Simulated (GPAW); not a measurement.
# Cu3Sn (Fm-3m) in GPAW: a series of runs

The runs below take Cu3Sn through band structure, equation of state, with PBEsol, LDA.

Program: GPAW 26.7.0. These are calculated values, not measurements. Logs are shortened: lines on timing, memory, paths and dates and some standing lists are left out, and cuts for length are marked. The log counts tension as positive stress, the text compression.

**1. The structure**

Symmetry: Fm-3m, No. 225, cubic system. The conventional cell has a = 6.166 Å, b = 6.166 Å, c = 6.166 Å, α = 90.00°, β = 90.00°, γ = 90.00°. Sn (site symmetry m-3m) has 8 Cu at 2.67 Å as nearest neighbours. Cu (site symmetry -43m) has 4 Sn at 2.67 Å and 4 Cu at 2.67 Å as nearest neighbours. Cu (site symmetry m-3m) is surrounded by 8 Cu at 2.67 Å.

The cell comes from a database or a generator and needn't be the stable form of this composition.

**2. Band structure, PBEsol**

run.py

```python
from ase import Atoms
from ase.dft.bandgap import bandgap
from ase.io import write
from ase.units import GPa
from gpaw import GPAW, PW, setup_paths

setup_paths.insert(0, '.')

atoms = Atoms(['Sn', 'Cu', 'Cu', 'Cu'],
              cell=[[0.0, 3.083025, 3.083025],
                    [3.083025, 0.0, 3.083025],
                    [3.083025, 3.083025, 0.0]],
              scaled_positions=[[0.0, 0.0, 0.0],
                                [0.25, 0.25, 0.25],
                                [0.75, 0.75, 0.75],
                                [0.5, 0.5, 0.5]],
              pbc=True)

calc = GPAW(mode=PW(600),
            xc='PBEsol',
            kpts={'size': (8, 8, 8), 'gamma': True},
            occupations={'name': 'fermi-dirac', 'width': 0.05},
            nbands=42,
            convergence={'density': 1e-05, 'energy': 1e-05},
            maxiter=150,
            txt='gpaw.txt')
atoms.calc = calc
energy = atoms.get_potential_energy()
forces = atoms.get_forces()
stress = atoms.get_stress()
calc.write('gs.gpw')
write('result.traj', atoms)
print(f'Energy: {energy:.6f} eV')
print('Forces (eV/A):')
print(forces.round(4))
print('Stress (GPa):', (stress / GPa).round(3))
print('Fermi level:', round(calc.get_fermi_level(), 4), 'eV')
print(f'Gap: {bandgap(calc)[0]:.4f} eV, direct: {bandgap(calc, direct=True)[0]:.4f} eV')

path = atoms.cell.bandpath('GXWKGLUWLK,UX', npoints=60, eps=1e-4)
bs_calc = calc.fixed_density(kpts=path, symmetry='off', nbands=59,
                             convergence={'bands': 'CBM+6.0', 'eigenstates': 1e-6}, txt='bands.txt')
bs = bs_calc.band_structure()
bs.write('bs.json')
print(f'Gap on the path: {bandgap(bs_calc)[0]:.4f} eV')
```

Potentials or basis: PAW data sets generated in the run's folder for this functional, pw.

Started as:

```console
$ gpaw-setup -f PBEsol Cu Sn
$ OMP_NUM_THREADS=1 python run.py
```

gpaw.txt:

```text
__  _  _
 | _ |_)|_||  |
 |__||  | ||/\| - 26.7.0

Input parameters:
  mode=PW(ecut=600.0),
  convergence={'density': 1e-05, 'energy': 1e-05},
  kpts=MonkhorstPack(size=(8, 8, 8), gamma=True),
  maxiter=150,
  nbands=42,
  occupations=Occupations(name='fermi-dirac', width=0.05),
  xc=XC(name='PBEsol')

Diagonalizing LCAO Hamiltonian
Converting LCAO to pw mode

                     Cu

                Cu

            Cu

       Sn

Atoms  # Å, Bohr magnetons
|   | symbol |        x |        y |        z |    initial magnetic moments |
|---|--------|----------|----------|----------|-----------------------------|
| 0 |     Sn | 0.000000 | 0.000000 | 0.000000 | ( 0.0000,  0.0000,  0.0000) |
| 1 |     Cu | 1.541513 | 1.541513 | 1.541513 | ( 0.0000,  0.0000,  0.0000) |
| 2 |     Cu | 4.624538 | 4.624538 | 4.624538 | ( 0.0000,  0.0000,  0.0000) |
| 3 |     Cu | 3.083025 | 3.083025 | 3.083025 | ( 0.0000,  0.0000,  0.0000) |

Unit cell  # Å
| periodic |        x |        y |        z |  lengths |    angles |
|----------|----------|----------|----------|----------|-----------|
|      yes | 0.000000 | 3.083025 | 3.083025 | 4.360056 | 60.000000 |
|      yes | 3.083025 | 0.000000 | 3.083025 | 4.360056 | 60.000000 |
|      yes | 3.083025 | 3.083025 | 0.000000 | 4.360056 | 60.000000 |

Number of symmetries: 48
Symmetry operations  # r_c * U_cc + t_c -> r_c
|    | kind |            matrix            |
|----|------|------------------------------|
|  0 |  σ   |  1, 0, 0,  1, 0,-1,  1,-1, 0 |
|  1 |  C2  |  1, 0, 0,  1,-1, 0,  1, 0,-1 |
|  2 |  E   |  1, 0, 0,  0, 1, 0,  0, 0, 1 |
|  3 |  σ   |  1, 0, 0,  0, 0, 1,  0, 1, 0 |
|  4 |  C4  |  1, 0,-1,  1, 0, 0,  1,-1, 0 |
|  5 |  S6  |  1, 0,-1,  1,-1, 0,  1, 0, 0 |
|  6 |  σ   |  1, 0,-1,  0, 1,-1,  0, 0,-1 |
|  7 |  C3  |  1, 0,-1,  0, 0,-1,  0, 1,-1 |
|  8 |  S6  |  1,-1, 0,  1, 0, 0,  1, 0,-1 |
|  9 |  C4  |  1,-1, 0,  1, 0,-1,  1, 0, 0 |
| 10 |  C3  |  1,-1, 0,  0,-1, 1,  0,-1, 0 |
| 11 |  σ   |  1,-1, 0,  0,-1, 0,  0,-1, 1 |
| 12 |  σ   |  0, 1, 0,  1, 0, 0,  0, 0, 1 |
| 13 |  C4  |  0, 1, 0,  0, 1,-1, -1, 1, 0 |
| 14 |  C3  |  0, 1, 0,  0, 0, 1,  1, 0, 0 |
| 15 |  S6  |  0, 1, 0, -1, 1, 0,  0, 1,-1 |
| 16 |  C2  |  0, 1,-1,  1, 0,-1,  0, 0,-1 |
| 17 |  σ   |  0, 1,-1,  0, 1, 0, -1, 1, 0 |
| 18 |  S4  |  0, 1,-1,  0, 0,-1,  1, 0,-1 |
| 19 |  C4  |  0, 1,-1, -1, 1, 0,  0, 1, 0 |
| 20 |  C3  |  0, 0, 1,  1, 0, 0,  0, 1, 0 |
| 21 |  σ   |  0, 0, 1,  0, 1, 0,  1, 0, 0 |
| 22 |  S6  |  0, 0, 1,  0,-1, 1, -1, 0, 1 |
| 23 |  C4  |  0, 0, 1, -1, 0, 1,  0,-1, 1 |
| 24 |  S4  |  0, 0,-1,  1, 0,-1,  0, 1,-1 |
| 25 |  C3  |  0, 0,-1,  0, 1,-1,  1, 0,-1 |
| 26 |  C2  |  0, 0,-1,  0,-1, 0, -1, 0, 0 |
| 27 |  S6  |  0, 0,-1, -1, 0, 0,  0,-1, 0 |
| 28 |  S4  |  0,-1, 1,  1,-1, 0,  0,-1, 0 |
| 29 |  C4  |  0,-1, 1,  0, 0, 1, -1, 0, 1 |
| 30 |  C2  |  0,-1, 1,  0,-1, 0,  1,-1, 0 |
| 31 |  σ   |  0,-1, 1, -1, 0, 1,  0, 0, 1 |
| 32 |  C3  |  0,-1, 0,  1,-1, 0,  0,-1, 1 |
| 33 |  S6  |  0,-1, 0,  0, 0,-1, -1, 0, 0 |
| 34 |  S4  |  0,-1, 0,  0,-1, 1,  1,-1, 0 |
| 35 |  C2  |  0,-1, 0, -1, 0, 0,  0, 0,-1 |
| 36 |  C2  | -1, 1, 0,  0, 1, 0,  0, 1,-1 |
| 37 |  S6  | -1, 1, 0,  0, 1,-1,  0, 1, 0 |
| 38 |  S4  | -1, 1, 0, -1, 0, 1, -1, 0, 0 |
| 39 |  C3  | -1, 1, 0, -1, 0, 0, -1, 0, 1 |
| 40 |  S6  | -1, 0, 1,  0, 0, 1,  0,-1, 1 |
| 41 |  C2  | -1, 0, 1,  0,-1, 1,  0, 0, 1 |
| 42 |  C3  | -1, 0, 1, -1, 1, 0, -1, 0, 0 |
| 43 |  S4  | -1, 0, 1, -1, 0, 0, -1, 1, 0 |
| 44 |  C2  | -1, 0, 0,  0, 0,-1,  0,-1, 0 |
| 45 |  i   | -1, 0, 0,  0,-1, 0,  0, 0,-1 |
| 46 |  σ   | -1, 0, 0, -1, 1, 0, -1, 0, 1 |
| 47 |  C2  | -1, 0, 0, -1, 0, 1, -1, 1, 0 |

BZ-sampling:
  Number of BZ points: 512
  Number of IBZ points: 29

  Monkhorst-Pack size: [8, 8, 8]
  Monkhorst-Pack shift: [0.0625, 0.0625, 0.0625]

K-points  # in reciprocal-cell coordinates
|     |                                coordinates |     weight |
|-----|--------------------------------------------|------------|
|   0 | (  0.00000000,   0.00000000,   0.00000000) | 0.00195312 |
|   1 | (  0.12500000,   0.12500000,   0.00000000) | 0.01171875 |
|   2 | (  0.12500000,   0.12500000,   0.12500000) | 0.01562500 |
|   3 | (  0.25000000,   0.12500000,   0.12500000) | 0.02343750 |
|   4 | (  0.25000000,   0.25000000,   0.00000000) | 0.01171875 |
|   5 | (  0.25000000,   0.25000000,   0.12500000) | 0.04687500 |
|   6 | (  0.25000000,   0.25000000,   0.25000000) | 0.01562500 |
|   7 | (  0.37500000,   0.25000000,  -0.37500000) | 0.04687500 |
|   8 | (  0.37500000,   0.25000000,   0.12500000) | 0.04687500 |
|   9 | (  0.37500000,   0.25000000,   0.25000000) | 0.04687500 |
| ... |                                            |            |
|  28 | (  0.50000000,   0.50000000,   0.50000000) | 0.00781250 |

Plane wave coefficients: 1972
Cutoff: 600.0 eV

Spin-components: 1 (collinear spins)
Bands:           42
Projectors:      24
Spin-degeneracy: 2
Datatype:        complex128

Parallelization:
  kpt:    1
  domain: 1
  band:   1

Density:
  Valence electrons: 47.0
  Components: 1
  Grid points: [25 25 25]
  Charge: 0.0  # |e|

Potential:
  Grid points: [25 25 25]

species:
  Sn:
    name:    Tin
    Z:       50.0
    valence: 14
    core:    36
    charge:  0.0  # [|e|]
    compensation charges:
      type: gauss
      rc: 0.38  # [Å]
      lmax: 2
    cutoffs:
      filter: 2.23  # [Å]
      core: 2.35  # [Å]
    projectors
    | kind |    occ | energy [eV] | rcut [Å] |
    |------|--------|-------------|----------|
    |   5s |  2.000 |     -10.584 |    1.201 |
    |   5p |  2.000 |      -3.711 |    1.270 |
    |   4d | 10.000 |     -25.798 |    1.185 |
    |    s |        |      16.628 |    1.201 |
    |    p |        |      23.501 |    1.270 |
    |    d |        |       1.413 |    1.185 |

    Using partial waves for Sn as LCAO basis

  Cu:
    name:    Copper
    Z:       29.0
    valence: 11
    core:    18
    charge:  0.0  # [|e|]
    compensation charges:
      type: gauss
      rc: 0.33  # [Å]
      lmax: 2
    cutoffs:
      filter: 2.06  # [Å]
      core: 2.43  # [Å]
    projectors
    | kind |    occ | energy [eV] | rcut [Å] |
    |------|--------|-------------|----------|
    |   4s |  1.000 |      -4.607 |    1.164 |
    |   4p |  0.000 |      -0.637 |    1.164 |
    |   3d | 10.000 |      -5.060 |    1.058 |
    |    s |        |      22.604 |    1.164 |
    |    p |        |      26.574 |    1.164 |
    |    d |        |      22.151 |    1.058 |

    Using partial waves for Cu as LCAO basis

Reference energy: -302889.344815  # eV

eigensolver:
  PPCG
  Converge bands: occupied
  niter=2

density mixing:
  MSR1-Mixer
  Pratt-step length: 0.05
  Maximum mixing coefficient: 0.75
  Old densities: 10
  SVD Regularization: 0.005
  Good broyden scale: 1.0
  Trust region scale: 1.0
  Backstep threshold: 4.0
  History deletion threshold: 6.0
  Fourier metric: weight=20.0, sigma=0.015

occupation numbers:
  Fermi-Dirac:
    width: 0.0500  # eV

poisson solver:
  ecut: 4800.0  # eV

xc functional:
  name: PBEsol with 2 nearest neighbor stencil

convergence criteria:
- Maximum integral of absolute [dens]ity change: 1e-05 electrons / valence electron
- Maximum [total energy] change in last 3 cyles: 1e-05 eV / valence electron
- Maximum integral of absolute [eigenst]ate change: 4e-08 eV^2 / valence electron
maximum number of iterations: 150

SCF iterations
|iter     | |      energy | eigst |  dens |
|---------|-|-------------|-------|-------|
|iter:   1| |  -19.927563 | +0.39 |       |
|iter:   2| |  -18.797896 | -1.72 | -1.02 |
|iter:   3| |  -17.168283 | -1.20 | -1.10 |
|iter:   4| |  -17.010404 | -2.53 | -1.74 |
|iter:   5| |  -17.000803 | -3.33 | -1.95 |
|iter:   6| |  -16.985277 | -3.64 | -2.09 |
|iter:   7| |  -16.984238 | -4.56 | -2.69 |
|iter:   8| |  -16.984218 | -5.59 | -3.34 |
|iter:   9| |  -16.984226c| -6.50 | -3.83 |
|iter:  10| |  -16.984227c| -7.85c| -4.54 |
|iter:  11| |  -16.984227c| -8.15c| -4.82 |
|iter:  12| |  -16.984227c| -9.25c| -5.61c|

Converged in 12 steps
Energy contributions relative to reference atoms: (reference = -302889.344815)

Energy contributions:
  Kinetic:         -34.131525
  Coulomb:          27.730612
  Zero:              0.081325
  External:          0.000000
  Xc:              -10.659422
  Entropy:          -0.010436
  Spinorbit:         0.000000
  ----------------------------
  Free energy:     -16.989445
  Extrapolated:    -16.984227

dipole moment: (-20.773213, -20.773213, -20.773213)  # |e|*Ang

Fermi level: 8.686
Eigenvalues  # (at kpt = [0.000, 0.000, 0.000])
| band index |      eig [eV] | occ [0-2] |
|------------|---------------|-----------|
|          0 |       -12.955 |     2.000 |
|        ... |               |           |
|         13 |         5.091 |     2.000 |
|         14 |         5.851 |     2.000 |
|         15 |         5.851 |     2.000 |
|         16 |         5.851 |     2.000 |
|         17 |         5.878 |     2.000 |
|         18 |         5.878 |     2.000 |
[... 8 lines left out ...]
|         27 |        12.021 |     0.000 |
|         28 |        12.646 |     0.000 |
|        ... |               |           |
|         41 |        32.034 |     0.000 |

No gap
No difference between direct/indirect transitions

Forces  # eV/Ang
|        x |        y |        z |
|----------|----------|----------|
|  0.00000 | -0.00000 | -0.00000 |  # Sn   0
| -0.00000 | -0.00000 |  0.00000 |  # Cu   1
| -0.00000 | -0.00000 | -0.00000 |  # Cu   2
|  0.00000 | -0.00000 |  0.00000 |  # Cu   3

Stress tensor  # eV/Ang^3
|         x |         y |        z |
|-----------|-----------|----------|
|  0.034395 | -0.000000 | 0.000000 |
| -0.000000 |  0.034395 | 0.000000 |
|  0.000000 |  0.000000 | 0.034395 |

# Writing to gs.gpw (mode='')
```

Wall time 2.2 min (1 thread of Arm Neoverse V1, shared host); peak memory 0.38 GiB.

Results:

```
Free energy             : -16.9894 eV
Pressure                : -5.5 GPa
Band gap along the path : none (metal or under the smearing width)
```

Levels at the corners of the path, in eV from the Fermi level:
| point | band 20 | band 21 | band 22 | band 23 | band 24 | band 25 | band 26 | band 27 | band 28 | band 29 |
| --- | --- | --- | --- | --- | --- | --- | --- | --- | --- | --- |
| Γ | -2.58 | -2.58 | 1.33 | 2.17 | 2.17 | 2.17 | 3.34 | 3.34 | 3.34 | 3.96 |
| X | -2.78 | -2.55 | -2.53 | -2.48 | -2.48 | 0.36 | 1.15 | 9.32 | 9.32 | 10.22 |
| W | -2.64 | -2.57 | -2.44 | -2.44 | -2.43 | 3.70 | 3.85 | 4.42 | 4.42 | 10.10 |
| K | -2.61 | -2.51 | -2.48 | -2.36 | -1.60 | 0.83 | 3.77 | 6.94 | 7.06 | 7.29 |
| Γ | -2.58 | -2.58 | 1.33 | 2.17 | 2.17 | 2.17 | 3.34 | 3.34 | 3.34 | 3.96 |
| L | -2.58 | -2.58 | -2.42 | 1.22 | 1.22 | 1.25 | 2.23 | 2.23 | 3.47 | 9.21 |
| U | -2.61 | -2.51 | -2.48 | -2.36 | -1.60 | 0.83 | 3.77 | 6.94 | 7.06 | 7.29 |
| W | -2.64 | -2.57 | -2.44 | -2.44 | -2.43 | 3.70 | 3.85 | 4.42 | 4.42 | 10.10 |
| L | -2.58 | -2.58 | -2.42 | 1.22 | 1.22 | 1.25 | 2.23 | 2.23 | 3.47 | 9.21 |
| K | -2.61 | -2.51 | -2.48 | -2.36 | -1.60 | 0.83 | 3.77 | 6.94 | 7.06 | 7.29 |
| U | -2.61 | -2.51 | -2.48 | -2.36 | -1.60 | 0.83 | 3.77 | 6.94 | 7.06 | 7.29 |
| X | -2.78 | -2.55 | -2.53 | -2.48 | -2.48 | 0.36 | 1.15 | 9.32 | 9.32 | 10.22 |

Caveat: with these Cu and Au data sets, volumes or pressures lay over 1.5 % or 2 GPa off other programs in two to four cells of ten; spin-orbit coupling is left out, which moves the levels of the heavy elements.

**3. Band structure, LDA**

Edit run.py of step 2 so:

```diff
@@ -4,5 +4,3 @@
 from ase.units import GPa
-from gpaw import GPAW, PW, setup_paths
-
-setup_paths.insert(0, '.')
+from gpaw import GPAW, PW
 
@@ -19,3 +17,3 @@
 calc = GPAW(mode=PW(600),
-            xc='PBEsol',
+            xc='LDA',
             kpts={'size': (8, 8, 8), 'gamma': True},
```

Potentials or basis: the program's PAW data sets (release 1.2.1) made for this functional, pw.

Started as:

```console
$ OMP_NUM_THREADS=1 python run.py
```

Run time: 2.1 min. Hardware: 1 thread of Arm Neoverse V1, shared host; peak memory 0.38 GiB.

It converged, with:

| Item | Value |
| --- | --- |
| Free energy | -18.3748 eV |
| Pressure | -10.1 GPa |
| Band gap along the path | none (metal or under the smearing width) |

Levels at the corners of the path, in eV from the Fermi level:
```tsv
point	band 20	band 21	band 22	band 23	band 24	band 25	band 26	band 27	band 28	band 29
Γ	-2.62	-2.62	1.21	2.17	2.17	2.17	3.39	3.39	3.39	3.86
X	-2.82	-2.59	-2.56	-2.52	-2.52	0.31	1.12	9.29	9.29	10.23
W	-2.68	-2.60	-2.47	-2.47	-2.47	3.70	3.82	4.42	4.42	10.06
K	-2.64	-2.55	-2.52	-2.39	-1.58	0.79	3.76	6.90	7.09	7.26
Γ	-2.62	-2.62	1.21	2.17	2.17	2.17	3.39	3.39	3.39	3.86
L	-2.62	-2.62	-2.46	1.18	1.22	1.22	2.28	2.28	3.40	9.10
U	-2.64	-2.55	-2.52	-2.39	-1.58	0.79	3.76	6.90	7.09	7.26
W	-2.68	-2.60	-2.47	-2.47	-2.47	3.70	3.82	4.42	4.42	10.06
L	-2.62	-2.62	-2.46	1.18	1.22	1.22	2.28	2.28	3.40	9.10
K	-2.64	-2.55	-2.52	-2.39	-1.58	0.79	3.76	6.90	7.09	7.26
U	-2.64	-2.55	-2.52	-2.39	-1.58	0.79	3.76	6.90	7.09	7.26
X	-2.82	-2.59	-2.56	-2.52	-2.52	0.31	1.12	9.29	9.29	10.23
```

Caveat: with these Cu and Au data sets, volumes or pressures lay over 1.5 % or 2 GPa off other programs in two to four cells of ten; spin-orbit coupling is left out, which moves the levels of the heavy elements.

**4. Equation of state, LDA**

run.py

```python
from ase import Atoms
from ase.eos import EquationOfState
from ase.io import Trajectory
from ase.units import GPa
from gpaw import GPAW, PW

atoms = Atoms(['Sn', 'Cu', 'Cu', 'Cu'],
              cell=[[0.0, 3.083025, 3.083025],
                    [3.083025, 0.0, 3.083025],
                    [3.083025, 3.083025, 0.0]],
              scaled_positions=[[0.0, 0.0, 0.0],
                                [0.25, 0.25, 0.25],
                                [0.75, 0.75, 0.75],
                                [0.5, 0.5, 0.5]],
              pbc=True)

traj = Trajectory('eos.traj', 'w')
volumes, energies = [], []
for x in [0.94, 0.96, 0.98, 1.0, 1.02, 1.04, 1.06]:
    a = atoms.copy()
    a.set_cell(atoms.cell * x**(1 / 3), scale_atoms=True)
    calc = GPAW(mode=PW(600),
                xc='LDA',
                kpts={'size': (8, 8, 8), 'gamma': True},
                occupations={'name': 'fermi-dirac', 'width': 0.05},
                nbands=42,
                convergence={'density': 1e-05, 'energy': 1e-05},
                maxiter=150,
                txt=f'eos-{x:.2f}.txt')
    a.calc = calc
    energies.append(a.get_potential_energy(force_consistent=True))
    volumes.append(a.get_volume())
    p = -a.get_stress()[:3].mean() / GPa
    calc.write(f'eos-{x:.2f}.gpw')
    traj.write(a)
    print(f'{x:.2f} {volumes[-1]:10.4f} A^3 {energies[-1]:14.6f} eV {p:9.3f} GPa', flush=True)

v0, e0, B = EquationOfState(volumes, energies, eos='birchmurnaghan').fit()
print(f'V0 = {v0:.4f} A^3, E0 = {e0:.6f} eV, B0 = {B / GPa:.2f} GPa')
```

Started as:

```console
$ OMP_NUM_THREADS=1 python run.py
```

It took 6.8 min on 1 thread of Arm Neoverse V1, shared host; peak memory 0.34 GiB.

Results (log left out):

| Quantity | Value |
| --- | --- |
| Equilibrium volume | 13.42 Å³/atom (rough: see the caveat) |
| Bulk modulus | 143 GPa (rough) |

Energy against volume, from the lowest point:
```csv
volume (Å³/atom),energy (meV/atom)
13.773,0.00
14.066,8.62
14.359,21.46
14.652,37.99
14.945,57.72
15.238,80.21
15.531,105.11
```

Caveat: with these Cu and Au data sets, volumes or pressures lay over 1.5 % or 2 GPa off other programs in two to four cells of ten; the minimum lies near or beyond the end of the volumes run.

**5. Overview**

| task | level | potentials or basis | band path | band points | pressure (GPa) |
| --- | --- | --- | --- | --- | --- |
| band structure | PBEsol | PAW data sets generated in the run's folder for this functional, pw | GXWKGLUWLK,UX | 60 | -5.5 |
| band structure | LDA | the program's PAW data sets (release 1.2.1) made for this functional, pw | GXWKGLUWLK,UX | 60 | -10.1 |
| equation of state | LDA | the program's PAW data sets (release 1.2.1) made for this functional, pw | - | - | - |

Alike in all rows: no spin polarisation; cell as given; k mesh 8 × 8 × 8; cutoff (eV) 600; smearing fermi-dirac 0.05 eV.

Caveats: with these Cu and Au data sets, volumes or pressures lay over 1.5 % or 2 GPa off other programs in two to four cells of ten; spin-orbit coupling is left out, which moves the levels of the heavy elements (some runs); the minimum lies near or beyond the end of the volumes run (some runs).

Total energies depend on the potentials used, so only differences within one code and one set of settings carry meaning.
